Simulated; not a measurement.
Structure: a 14-atom cell of Al₂ZnS₄ (Fd-3m) from a materials database, at its r2SCAN minimum. The symmetry is Fd-3m (No. 227, cubic); a = 10.016 Å in the conventional setting, 17.94 Å³ an atom. Around Al lie 6 S at 2.41 Å; around Zn lie 4 S at 2.33 Å; around S lie 1 Zn at 2.33 Å and 3 Al at 2.41 Å.

The questions ask for values computed with an electronic-structure code on this geometry. Calculated for a static, non-magnetic cell.

Q: Is there a gap with r2SCAN, and of what kind?

A: The r2SCAN gap is indirect, 2.92 eV (K–Γ (0.56 of the way from K) to Γ), below the direct gap of 2.94 eV at Γ. Least and direct gap differ so little that the kind isn't settled.

Q: What does HSE06 give for the gap (4×4×4 mesh)?

A: The HSE06 gap is indirect, 3.43 eV (K–Γ (0.56 of the way from K) to Γ), below the direct gap of 3.46 eV at Γ. The gap differs by +0.51 eV from r2SCAN's.

Q: Estimate the gap with PBE0 on 4×4×4.

A: PBE0 gives an indirect gap of 4.14 eV, from K–Γ (0.56 of the way from K) to Γ; the least direct gap is 4.17 eV at Γ. The gap differs by +1.22 eV from r2SCAN's.

Q: What are ε∞ and the Born charges with r2SCAN?

A: ε∞: 5.81 in all directions. Born charges, averaged over directions: Al +3.05, Zn +2.22, S -2.08 e. The program notes that the ground state's band table doesn't vouch for all the bands that the response reads.

Where an edge lies off the special points, it is a point of the mesh or the k point where a search put PBE's edge or least direct gap, reused for the other functionals, whose own edges may lie a little apart.

PBE's own run along the path (2.49 eV) came before the search for the edges and missed one, so it isn't listed.

Timing: 7 timed runs behind this (inputs of 14 atoms) needed 9.2 s to 2.5 min of wall time each (median 24 s), on one NVIDIA H100 GPU, with 2 threads of AMD EPYC 7R13 (Zen 3). Among them: PBE band structure, 9.2 s; PBE relaxation, 10 s; r2SCAN single point, 10 s; r2SCAN relaxation, 24 s; PBE0 single point, 1.8 min; HSE06 single point, 2.5 min. Each time covers all that its run computed. The hosts were shared with other jobs. The program was a development build.
